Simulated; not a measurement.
# CrWN2 (R3m): a series of runs, part 2 of 2

The steps go on from the part before.

**3. Phonons, PBEsol, collinear spin, ferromagnetic start**

File input.yaml:

```yaml
crystal:
  lattice:
    - [1.4284568561, 0.8247199504, 5.3295469576]
    - [-1.4284568561, 0.8247199504, 5.3295469576]
    - [0.0, -1.6494399008, 5.3295469576]
  atoms:
    - { symbol: W, position: [0.001612, 0.001612, 0.001612] }
    - { symbol: Cr, position: [0.167906, 0.167906, 0.167906], spin: 3.0 }
    - { symbol: "N", position: [0.752632, 0.752632, 0.752632] }
    - { symbol: "N", position: [0.583049, 0.583049, 0.583049] }
hamiltonian:
  xc: pbesol
  pseudopotentials: { kind: paw }
magnetization:
  spin_polarized: true
kpoints:
  mp_grid: { grid: [10, 10, 10] }
scf:
  occupations: { method: fermi_dirac, width: 0.05 }
phonons:
  method: dfpt
```

Potentials or basis: built-in PAW.

Launch:

```
dft run input.yaml --threads 2 --pin off --max-ram 5632MiB --backend cpu --events-out ev --progress --plain --runs-dir out
```

The program printed:

```text
Warning: RAYON_NUM_THREADS=2 ignored (pool sized by the plan → 2); use --threads N
Engine: dft, x86_64-unknown-linux-gnu
Pseudopotentials: kind: paw
Pseudopotential: W, paw, valence charge 14, recommended cutoff 420 eV (normal), W.paw
Pseudopotential: Cr, paw, valence charge 14, recommended cutoff 420 eV (normal), Cr.paw
Pseudopotential: N, paw, valence charge 5, recommended cutoff 420 eV (normal), N.paw
Functional definition: PBEsol
  exchange = pbesol_x
  correlation = pbesol_c
Crystal: 4 atoms, lattice volume = 37.672 Å³
Basis set: ecut = 420 eV, 749 PW (Γ), exchange–correlation on 80×80×80 points (8 copies of the dense FFT grid, shifted against one another)
Bands: 25, of which v1, the nominal top of the filled ones, is band 19 counted from 1 (18 counted from 0)
Symmetry: 6 space group operations
Space group: R3m (ITA 160), of the structure as read, at distance tolerance 3.4e-5 Å
Magnetic group: BNS 160.65 (UNI 1295), of the structure as read, at distance tolerance 3.4e-5 Å
k-points: 116 of 1000 (time reversal used)
Non-local potential: W, projectors of the file, l = 0: 3, l = 1: 2, l = 2: 2, l = 3: 1
Non-local potential: Cr, projectors of the file, l = 0: 3, l = 1: 2, l = 2: 3, l = 3: 1
[... 41 lines left out ...]
Entropy (-TS):   -0.023977 eV (-5.994 meV/atom)
Fermi energy:    20.453048 eV
--- Per-component energies (eV) ---
  E_band       = -172.589629
  E_kinetic    = 1058.427382
  E_local      = -2093.752989  (includes V_loc(G=0)·N_el)
  E_nonlocal   = 175.230479
  E_hartree    = 831.242679
  E_xc         = -523.891116
  E_vxc        = -569.622641  (∫ρ·V_xc dr)
  E_paw        = -9849.029036  (= ΣΔE_a)
  E_vpaw       = -405.357610  (= ΣTr[D̂ρ^β])
  E_aug_tail   = 0.000432  (compensation charges beyond the density's cutoff)
  E_ewald      = -3963.174708
  E_core_change = 0.437989  (= ΣΔE_core)
  E_smearing   = -0.023977  (= −TS)
  E_closure    = 0.000000  (closes the sum)
  Σ components = -14364.532865   (vs F -14364.532865, Δ=0.00e0)
--- Band table (eV; the first three rows and the last of 564) ---
  k-point 0 ↑: bands = ["-55.1019", "-52.1958", "-23.7457", "-23.5634", "-23.5634", "-19.6106", "-18.9158", "-18.9158", "1.7247", "4.4462", "10.2383", "15.2135", "15.2135", "15.2284", "15.2284", "16.2260", "17.1783", "18.9817", "18.9817", "20.2205", "20.2205", "20.7838", "21.7072", "21.7072", "23.4440"]
  k-point 1 ↑: bands = ["-55.0948", "-52.1926", "-23.7406", "-23.5880", "-23.5690", "-19.5935", "-19.0138", "-18.9373", "1.9371", "4.4008", "10.5271", "14.6596", "15.0256", "15.0588", "15.4494", "16.2494", "16.7704", "18.8072", "19.0377", "19.9749", "20.4979", "20.8711", "21.7890", "21.9799", "23.2895"]
  k-point 2 ↑: bands = ["-55.0764", "-52.1843", "-23.7272", "-23.6521", "-23.5838", "-19.5483", "-19.2641", "-18.9933", "2.5135", "4.2870", "11.2151", "13.5994", "14.4347", "14.8698", "15.6727", "15.6787", "16.8163", "18.3087", "19.2767", "19.8127", "20.2465", "21.3784", "22.2591", "22.5371", "23.4233"]
  k-point 281 ↓: bands = ["-55.0799", "-50.6761", "-22.4881", "-21.9509", "-21.9509", "-19.6013", "-18.8850", "-18.8850", "2.4486", "3.4017", "12.0628", "13.8658", "14.6737", "14.6737", "16.5273", "16.5273", "19.0664", "19.1976", "19.1976", "20.4850", "20.4850", "20.5622", "22.9795", "22.9795", "23.8635"]
--- Phonons (Γ-DFPT): 8 representative perturbations + reference, on 282 of 1000 k-points (Σ response iterations 25) ---
  k mesh reduced under 2 symmetry operations, with k and −k counted as one. Each operation leaves every solved perturbation unchanged. A smaller set is not used because it would not reduce the number of displacements times k-points to solve
  ASR residual: 7.612e-4 → 0.000e0 eV/Å²; symmetrization residual: 1.607e-5 eV/Å²
  ASR residual per site (eV/Å²): 2.80e-4 7.61e-4 5.46e-5 8.50e-5
  Γ frequencies (cm⁻¹): 0.00 0.00 0.00 170.68 170.68 205.37 395.01 395.01 438.31 483.80 483.80 588.54
  non-analytic LO–TO correction: not included (Born effective charges unavailable; polar crystals: no LO–TO splitting at Γ)
```

second_order_force_constants.tsv:

```text
# format = dft-second-order-force-constants/2
# a1_ang = 1.4284568561042423e0 8.247199503975506e-1 5.3295469576e0
# a2_ang = -1.4284568561042423e0 8.247199503975506e-1 5.3295469576e0
[... 35 lines left out ...]
1	1	0	0	0	1	5.038762009764809e0	-3.944304526105058e-31	2.0766202910008397e-25	-3.9443045261050586e-31	5.038762009764806e0	1.1390888786099974e-15	2.076620291000838e-25	1.1390888786099974e-15	7.828462327208141e0
[... 8 lines left out ...]
3	2	0	0	0	2	-1.301989651082526e0	3.1328460428699035e-32	-7.865893134788565e-25	-2.311115933264683e-32	-1.3019896510825253e0	-7.702176120095009e-16	3.2823519014812026e-24	-7.702176375745516e-16	-4.880415700043285e0
3	3	0	0	0	3	7.792898863439403e0	-1.6845467246907018e-31	3.5620775113422644e-24	-1.6845467246907022e-31	7.792898863439401e0	2.058634552774576e-15	3.562077511342265e-24	2.058634552774576e-15	1.3890433224053234e1
```

Run time: 3.9 min. Hardware: 2 threads of Intel Xeon 6975P-C (Granite Rapids), shared host; peak memory 1.7 GiB.

What came out:

| Item | Value |
| --- | --- |
| Free energy | -14364.5329 eV |
| Band gap on the k mesh | none (metal or under the smearing width) |
| Net moment | 1.54 μB per cell |
| Absolute moment | 1.60 μB per cell |
| Site moments | W +0.03; Cr +1.29; N -0.01, +0.01 μB |
| Highest phonon frequency at Γ | 589 cm⁻¹ |

Levels at points of the mesh, in eV from the Fermi level:
Spin up:
| k point | band 16 | band 17 | band 18 | band 19 | band 20 | band 21 | band 22 | band 23 | band 24 | band 25 |
| --- | --- | --- | --- | --- | --- | --- | --- | --- | --- | --- |
| (0.00, 0.00, 0.00) | -4.23 | -3.27 | -1.47 | -1.47 | -0.23 | -0.23 | 0.33 | 1.25 | 1.25 | 2.99 |
| (0.00, 0.00, -0.50) | -5.14 | -2.87 | -2.46 | -0.07 | 0.32 | 1.19 | 1.87 | 2.80 | 3.45 | 3.96 |
| (0.00, -0.50, 0.00) | -5.14 | -2.87 | -2.46 | -0.07 | 0.32 | 1.19 | 1.87 | 2.80 | 3.45 | 3.96 |
| (0.00, -0.50, -0.50) | -4.38 | -3.87 | -1.25 | -0.13 | 0.02 | 0.16 | 2.08 | 2.85 | 3.14 | 3.44 |
| (-0.50, -0.50, 0.00) | -4.38 | -3.87 | -1.25 | -0.13 | 0.02 | 0.16 | 2.08 | 2.85 | 3.14 | 3.44 |
| (-0.50, -0.50, -0.50) | -3.97 | -1.99 | -1.99 | -1.73 | -1.20 | -1.20 | -0.48 | 2.31 | 2.31 | 3.10 |
Spin down:
```
              k point  band 16  band 17  band 18  band 19  band 20  band 21
   (0.00, 0.00, 0.00)    -3.78    -3.27    -0.07    -0.07     0.46     0.46
  (0.00, 0.00, -0.50)    -4.87    -2.68    -1.48     1.63     1.65     1.92
  (0.00, -0.50, 0.00)    -4.87    -2.68    -1.48     1.63     1.65     1.92
 (0.00, -0.50, -0.50)    -3.92    -3.83    -0.39     0.76     1.32     1.69
 (-0.50, -0.50, 0.00)    -3.92    -3.83    -0.39     0.76     1.32     1.69
(-0.50, -0.50, -0.50)    -3.93    -1.39    -1.26    -1.26     0.03     0.03
```

Phonon frequencies in cm⁻¹ (negative: imaginary):
```csv
q point,frequencies
"(0.000, 0.000, 0.000)",0 0 0 171 171 205 395 395 438 484 484 589
```

Caveat: a cell with one magnetic atom can't hold antiferromagnetic order, which such compounds often take; the PAW data sets come from PBE, with cores solved anew for the run's functional, which leaves a small shift of forces and pressure. With open d or f shells a metallic result of PBEsol can be an artefact of self-interaction; +U or a hybrid may open a gap.
